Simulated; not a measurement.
## SrCo₂P₂ in the ThCr2Si2-type structure

**What was measured.** A cell as deposited of tetragonal SrCo2P2 (space group I4/mmm), temperature not stated, from the Crystallography Open Database (1980), has a, c = 3.794, 11.610 Å and 16.71 Å³/atom.

The computed numbers are results of PBE, scalar-relativistic (collinear spin) in a plane-wave PAW code at 420 eV, Γ-centred 10×10×10 mesh, 0.05 eV Gaussian smearing. The datasets are the program's generated set soft_2.

```xyz
5
Lattice="-1.8934 1.8934 5.7942 1.8934 -1.8934 5.7942 1.8934 1.8934 -5.7942" Properties=species:S:1:pos:R:3 pbc="T T T"
Sr    0.0000    0.0000    0.0000
Co    0.0000    1.8934    2.8971
Co    1.8934    0.0000    2.8971
P     0.0000    0.0000    4.0425
P     0.0000    0.0000    7.5460
```

The start was a prototype's sites filled with these elements; the Crystallography Open Database holds the compound in this structure.

Magnetic state: ferromagnetic, site spin moments Co 0.39 μB.

The cell above was scaled in volume, and shape and atoms were relaxed at each volume within its symmetry. Energies are counted from the cell above.

Cell and atoms are those of this level's equilibrium.

```json
{"V (Å³/atom)": "15.70", "ΔE (meV/atom)": "14.2", "P (GPa)": "5.3", "largest moment (μB)": "0.33"}
{"V (Å³/atom)": "15.95", "ΔE (meV/atom)": "7.3", "P (GPa)": "3.7", "largest moment (μB)": "0.34"}
{"V (Å³/atom)": "16.29", "ΔE (meV/atom)": "1.7", "P (GPa)": "1.7", "largest moment (μB)": "0.37"}
{"V (Å³/atom)": "16.62", "ΔE (meV/atom)": "0.0", "P (GPa)": "0.0", "largest moment (μB)": "0.39"}
{"V (Å³/atom)": "16.95", "ΔE (meV/atom)": "1.6", "P (GPa)": "-1.5", "largest moment (μB)": "0.42"}
{"V (Å³/atom)": "17.28", "ΔE (meV/atom)": "?", "P (GPa)": "?", "largest moment (μB)": "?"}
{"V (Å³/atom)": "17.78", "ΔE (meV/atom)": "18.5", "P (GPa)": "-4.9", "largest moment (μB)": "0.46"}
{"V (Å³/atom)": "18.28", "ΔE (meV/atom)": "36.3", "P (GPa)": "-6.5", "largest moment (μB)": "0.47"}
```

Fill in the withheld row.

ΔE (meV/atom): 6.3, P (GPa): -3.0, largest moment (μB): 0.44.

What do the points give for the equilibrium volume, the bulk modulus and its pressure derivative (third-order Birch–Murnaghan)?

V0 = 16.62 Å³/atom, B0 = 82 GPa, B0′ isn't fixed: the energies give 4.0, and a fit of the pressures differs by over 0.35.

B0·V0 = 82.1 GPa × 16.62 Å³ = 8.52 eV/atom sets the scale: near the minimum ΔE ≈ ½ B0 V0 x², with x = V/V0 − 1, and a pressure of 0.8 GPa squeezes the volume by about 1 %. At the ends of the curve: x = −5.5 % predicts 12.9 meV/atom and the run gives 14.2; x = +10.0 % predicts 42.5 meV/atom and the run gives 36.3. Compression costs more and expansion less than the parabola says, since the crystal stiffens as it shrinks; B0′ measures that.

The moment grows with the volume: wider spacing narrows the bands, and exchange then polarises them more fully.

**Comparison.** The computed cell (3.787, 11.588 Å, 16.62 Å³/atom) differs from the database's by −0.6 % in volume, about −0.2 % in length. Agreement this close is partly luck: the calculation is for a static lattice, the crystal has zero-point motion and thermal expansion, roughly 0.9 to 2.3 % in volume at 300 K (room temperature assumed) by Grüneisen's rule, γ·3k_BT/(B0·V0) with γ of 1 to 2.5.

The run wasn't fully tested for a lower electronic state. Site moments are of spin, integrated over atomic spheres. The run is a metal.

Run times: 8 of the runs behind this (inputs of 5 atoms) took 12 to 21 s of wall time each (median 14 s), on 4 threads of AMD EPYC 9R45 (Zen 5). Launch command: `dft run input.yaml --threads 4 --pin off --max-ram 7168MiB --backend cpu --events-out ev --progress --plain --runs-dir out`. The hosts were shared, so the times are rough. The program was a development build.
